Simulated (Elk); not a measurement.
## Pr: Kohn–Sham core eigenvalues

```yaml
crystal:
  lattice:
    - [0.00000, 2.44000, 2.44000]
    - [2.44000, 0.00000, 2.44000]
    - [2.44000, 2.44000, 0.00000]
  atoms:
    - { symbol: Pr, position: [0.00000, 0.00000, 0.00000] }
```

The geometry is COD entry 1539014, unchecked; take it as a test cell.

Where the f shell is localised, expect the real compound to differ from this run without U.

Runs of this kind can end on a higher state of the open shell or of the magnetic order, so this needn't be the ground state of the method.

These are results of Elk 11.2.3 with local patches, DFT, PBE, all-electron APW+lo, Dirac cores, scalar-relativistic bands, not measurements.

Numerical set-up: a Γ-centred 12×12×12 k mesh, Fermi–Dirac smearing of 0.0544 eV, R·Kmax = 8 on the mean sphere radius, lmax = 10, spin-polarised from start moments Pr up, ending with a cell moment of 2.63 μB; no run of a second program bears this one out, and levels, gaps and moments can depend on Elk's basis and start.

Levels are Kohn–Sham eigenvalues in eV below the Fermi level. Cores are solved by the Dirac equation on point nuclei, without Breit or QED terms; the bands are scalar-relativistic. These are initial-state values: measured binding energies are usually larger (except deep s levels of the heaviest atoms), while splittings and shifts carry over better.

Task: List the core levels of Pr.

Result: 1s 41778.8, 2s 6717.5, 2p1/2 6348.3, 2p3/2 5866.0, 3s 1449.34, 3p1/2 1292.38, 3p3/2 1196.86, 3d3/2 923.14, 3d5/2 902.56, 4s 287.51, 4p1/2 228.71, 4p3/2 208.04, 4d3/2 111.46, 4d5/2 107.82.

Task: What are the spin–orbit splittings of the core shells of Pr?

Result: 2p 482.3 eV, 3p 95.5 eV, 3d 20.6 eV, 4p 20.7 eV, 4d 3.6 eV.

Timing: the Elk run behind this took 1.9 min (wall time) on one thread of Arm Neoverse V1. Command: `OMP_NUM_THREADS=1 elk`. The host was shared, so the time is rough.
